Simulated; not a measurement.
LiH₄BrO₂ — 17O NMR of the central transition

Cell: a structure deposited in the COD, its atoms then relaxed with PBE in this cell.

```cif
data_LiH4BrO2
_symmetry_space_group_name_H-M 'P-1'
_symmetry_Int_Tables_number 2
_cell_length_a 5.3001
_cell_length_b 6.3970
_cell_length_c 6.4060
_cell_angle_alpha 63.694
_cell_angle_beta 82.044
_cell_angle_gamma 65.567
loop_
_atom_site_label
_atom_site_type_symbol
_atom_site_symmetry_multiplicity
_atom_site_Wyckoff_symbol
_atom_site_fract_x
_atom_site_fract_y
_atom_site_fract_z
Li Li 2 i 0.3064 0.3853 0.4803
H3 H 2 i 0.0312 0.8618 0.2779
H5 H 2 i 0.7965 0.3466 0.2816
H7 H 2 i 0.5849 0.6153 0.1314
H9 H 2 i 0.9265 0.7656 0.1343
Br Br 2 i 0.2493 0.1236 0.2285
O13 O 2 i 0.9843 0.7213 0.2939
O15 O 2 i 0.6168 0.4780 0.2900
```

One atom of each set is listed.

Computed with an electronic-structure code: DFT, PBE, plane waves and PAW, scalar-relativistic, 420 eV cutoff, Γ-centred 5×4×4 k-points, Fermi–Dirac smearing 0.02 eV.

17O has I = 5/2 and Q = -25.58 mb (Pyykkö 2018); at 9.4 T its Larmor frequency is ν₀ = 54.3 MHz. Only the quadrupole interaction is simulated: positions count from each site's isotropic chemical shift, and J coupling is left out, as are shift anisotropy and dipolar coupling, which fast spinning averages.

Question: Simulate the second-order pattern (fast magic-angle spinning, Gaussian broadening 0.8 kHz) of site O15 (2 H at 0.98–0.99 Å, 2 Li at 2.04–2.17 Å).

Answer: The calculation gives C_Q = 8.62 MHz and η = 0.76, so ν_Q = 1.29 MHz and the centre of gravity lies at -181 ppm (-9.81 kHz).

offset (kHz), height and a bar:
```
   -23.61          0 
   -22.54          4 #
   -21.46          8 ###
   -20.39         13 ####
   -19.32         21 ######
   -18.25         23 #######
   -17.17         24 #######
   -16.10         26 ########
   -15.03         29 #########
   -13.95         33 ##########
   -12.88         48 ##############
   -11.81        100 ##############################
   -10.73         85 ##########################
    -9.66         88 ##########################
    -8.59         81 ########################
    -7.51         60 ##################
    -6.44         51 ###############
    -5.37         45 #############
    -4.29         40 ############
    -3.22         37 ###########
    -2.15         34 ##########
    -1.07         32 #########
     0.00         11 ###
     1.07          0
```

The relaxation (8 steps) took 2.9 min of wall time (2.9 min of CPU time) and 0.57 GiB at its peak, on 1 thread of Arm Neoverse N1 (aarch64; 8 cores open to the job, memory cap 2.5 GiB, no GPU), a shared host with a load of 0.3 a core.
